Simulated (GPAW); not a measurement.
Runs of GPAW 26.7.0 on CdO. It takes space group P6_3mc (No. 186, hexagonal). The conventional cell has a = 3.644 Å, b = 3.644 Å, c = 5.728 Å, α = 90.00°, β = 90.00°, γ = 120.00°. Cd (site symmetry 3m) is surrounded by 4 O at 2.20 to 2.22 Å. Around O (site symmetry 3m) lie 4 Cd at 2.20 to 2.22 Å. Measurements of this composition are mostly on another form, of space group No. 225.

| task | level | potentials or basis | spin | cell | k mesh | band path | band points | spin axis theta (degrees) | spin axis phi (degrees) | soc after scf | mesh quality | gap on the mesh (eV) | pressure (GPa) | largest force (eV/Å) |
| --- | --- | --- | --- | --- | --- | --- | --- | --- | --- | --- | --- | --- | --- | --- |
| band structure | PBEsol | PAW data sets generated in the run's folder for this functional, pw | SOC, no magnetisation | as given | 5 × 5 × 3 | GMKGALHA,LM,KH | 60 | 54.7 | 45 | second variation | coarse | (a) | -2.6 | - |
| band structure | LDA | the program's PAW data sets (release 1.2.1) made for this functional, pw | off | as given | 8 × 8 × 5 | GMKGALHA,LM,KH | 60 | - | - | - | not flagged | - | -6.7 | 0.01 |
| band structure | LDA | the program's PAW data sets (release 1.2.1) made for this functional, pw | SOC, no magnetisation | as given | 8 × 8 × 5 | GMKGALHA,LM,KH | 60 | 0 | 0 | second variation | not flagged | - | -6.7 | 0.01 |
| relaxation of cell and atoms | BLYP+D4 | PAW data sets generated in the run's folder for this functional, pw | off | relaxed | 5 × 5 × 3 | - | - | - | - | - | coarse | none | 0.0 | - |
| band structure | PW91 | PAW data sets generated in the run's folder for this functional, pw | SOC, no magnetisation | as given | 5 × 5 × 3 | GMKGALHA,LM,KH | 60 | 54.7 | 45 | second variation | coarse | - | 1.6 | - |

Alike in all rows: cutoff (eV) 800; smearing fermi-dirac 0.05 eV.

**Question.** Fill in the values left out.

**Answer.** (a) 0.05.

Caveats: some runs use coarse meshes; spin-orbit coupling was added after a scalar SCF, so levels and gaps hold it while energy, forces, pressure and moments don't (some runs); this program's spin-orbit splittings come out too wide for heavy elements (some runs); the real-space grid changes only in steps as the cell moves (some runs); pairwise dispersion overbinds metals, which lowers pressure and volume (some runs).

A k mesh can miss the band edges, and rows without SOC leave out spin-orbit coupling on Cd.

A gap of «none» marks a metal or a gap under the smearing width.

Runs at the PBE level aren't shown here.

Wall time of the runs with 4 atoms in the input: PBEsol band structure, 97 s; PW91 band structure, 99 s; LDA band structure (2 runs), 4.4 min each; BLYP+D4 cell relaxation, 5.1 min. They ran on one thread of Arm Neoverse N1 or Arm Neoverse V2. This isn't a like-for-like benchmark. The hosts were shared, so the times are rough.
